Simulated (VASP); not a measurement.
The system is ZrS.

```xyz
2
Lattice="0.0000 2.6250 2.6250 2.6250 0.0000 2.6250 2.6250 2.6250 0.0000" Properties=species:S:1:pos:R:3 pbc="T T T"
Zr    0.0000    0.0000    0.0000
S     2.6250    2.6250    2.6250
```

| Quantity | Value |
| --- | --- |
| Program | VASP 6.6.1 |
| Task | single point |
| Functional | PBE |
| Potentials or basis | VASP PAW PBE potentials, release 64 (Zr_sv, S) |
| Cutoff | 520 eV |
| k mesh | 9 × 9 × 9 |
| Occupations | fermi-dirac, width 0.05 eV |
| Spin | no spin polarisation |

On this cell: pressure -1.6 GPa; largest force zero by symmetry; band gap on the k mesh none (metal or under the smearing width).

The same run follows on a disturbed copy (atoms moved at random, drawn with an rms of 0.05 Å):

```xyz
2
Lattice="0.0000 2.6250 2.6250 2.6250 0.0000 2.6250 2.6250 2.6250 0.0000" Properties=species:S:1:pos:R:3 pbc="T T T"
Zr    0.0001   -0.0236    0.0543
S     2.5906    2.6158    2.6113
```

Question: What changes?

Answer: The energy (extrapolated to zero smearing) moves by +6.8 meV/atom; pressure -1.3 GPa; largest force 0.364 eV/Å; band gap on the k mesh none (metal or under the smearing width).

Forces in eV/Å, atoms in the order of the input:
```
Zr  -0.156  0.064 -0.323
S    0.156 -0.064  0.323
```

Stress tensor (GPa, compression positive):
```
-1.47  0.03 -0.13
 0.03 -1.70  0.05
-0.13  0.05 -0.67
```

Run times: of two timed runs behind this (PBE single point; inputs of 2 atoms), the shorter needed 13 s of wall time and the longer 2.2 min, on one MPI rank of Intel Xeon Platinum 8488C (Sapphire Rapids). Launch command: `mpirun -np 1 vasp_std > vasp.out`. The hosts were shared with other jobs, which can slow a run.
